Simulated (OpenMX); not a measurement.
The system is TlBr.

```xyz
2
Lattice="3.9800 0.0000 0.0000 0.0000 3.9800 0.0000 0.0000 0.0000 3.9800" Properties=species:S:1:pos:R:3 pbc="T T T"
Tl    0.0000    0.0000    0.0000
Br    1.9900    1.9900    1.9900
```

Base run:

```yaml
Program: OpenMX 3.8.5
Functional: LDA
Potentials_or_basis: OpenMX 2013 LDA set, Tl8.0-s3p2d2f1, Br7.0-s3p2d2, grid cutoff 500 Ry
k_mesh: 7 × 7 × 7
Occupations: fermi-dirac, width 0.05 eV
Spin: no spin polarisation
```

Its results: band gap on the k mesh 2.11 eV, direct; pressure -2.3 GPa.

Question: The run is repeated on the same cell with these changes: potentials or basis from OpenMX 2013 LDA set, Tl8.0-s3p2d2f1, Br7.0-s3p2d2, grid cutoff 500 Ry to OpenMX 2013 LDA set, Tl8.0-s3p2d2f1, Br7.0-s3p2d2, grid cutoff 700 Ry; k mesh from 7 × 7 × 7 to 5 × 5 × 5. What comes out?

Answer: Band gap on the k mesh 2.42 eV, indirect (least direct gap 2.48 eV); pressure -2.3 GPa.

Caveats: spin-orbit coupling is left out, which as a rule narrows the gap of such compounds by several tenths of an eV; an odd mesh through Γ misses points on the zone boundary, where band edges often lie; the basis of atomic orbitals isn't converged, which shifts pressures, moduli and gaps.

Of two timed runs behind this (LDA single point; inputs of 2 atoms), the shorter needed 91 s of wall time and the longer 2 min, on one thread of Arm Neoverse V2. Launch command: `openmx TlBr.dat -nt 1 > TlBr.std`. The hosts were shared, so the times are rough.
